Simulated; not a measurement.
AgI: stiffness from a series of strains

```xyz
2
Lattice="0.0000 3.0335 3.0335 3.0335 0.0000 3.0335 3.0335 3.0335 0.0000" Properties=species:S:1:pos:R:3 pbc="T T T"
Ag    0.0000    0.0000    0.0000
I     3.0335    3.0335    3.0335
```

Atoms are numbered in the order listed.

The cell is COD entry 1509386, as deposited and not checked against the literature; nothing was relaxed.

No spin–orbit coupling, which matters for the heavy atoms here.

Computed with an electronic-structure code, DFT, PBE, all-electron LAPW, scalar-relativistic.

Settings: a Γ-centred 8×8×8 k mesh, Fermi–Dirac smearing of 0.02 eV, basis error target 0.25 meV/atom, no spin polarisation.

The strain is applied along the Cartesian axes of the cell as listed (the other components stay zero). Fractional coordinates are held (clamped ions).

σ is the change of stress from the unstrained cell, whose pressure is 1.76 GPa (positive in compression); in σ tension is positive, so slopes are stress–strain coefficients at that pressure.

Only quantities that a quadratic follows smoothly over the whole series are listed; rougher ones are left out.

```tsv
εxx = εyy	σzz (GPa)	σxx (GPa)
-0.0300	-2.08	-3.82
-0.0100	-0.66	-1.08
0.0000	0.00	0.00
0.0100	0.62	0.92
0.0200	1.21	1.70
0.0300	1.77	2.36
```

Question: Fit the series and read off the stiffness at zero strain.

Answer: Least-squares fits y = p0 + p1 x + p2 x² to the rows give σzz (GPa): p1 = 64.1, p2 = -170; σxx (GPa): p1 = 102, p2 = -810. So 2 C12 = 64 GPa and C11 + C12 = 102 GPa.

Question: One run, at εxx = εyy = -0.0200, is withheld. Predict its row.

Answer: The fits give -1.35, -2.38; the run gave -1.35, -2.35.

Time and hardware: 7 timed runs behind this (inputs of 2 atoms) needed 18 to 30 s of wall time each (median 27 s), on one thread of Arm Neoverse V1 or Intel Xeon Platinum 8259CL (Skylake/Cascade Lake), where recorded. Launch command of the longest: `dft run input.yaml --threads 1 --pin off --max-ram 3072MiB --backend cpu --events-out ev --progress --plain --runs-dir out`. Some hosts were shared with other jobs. The program was a development build.
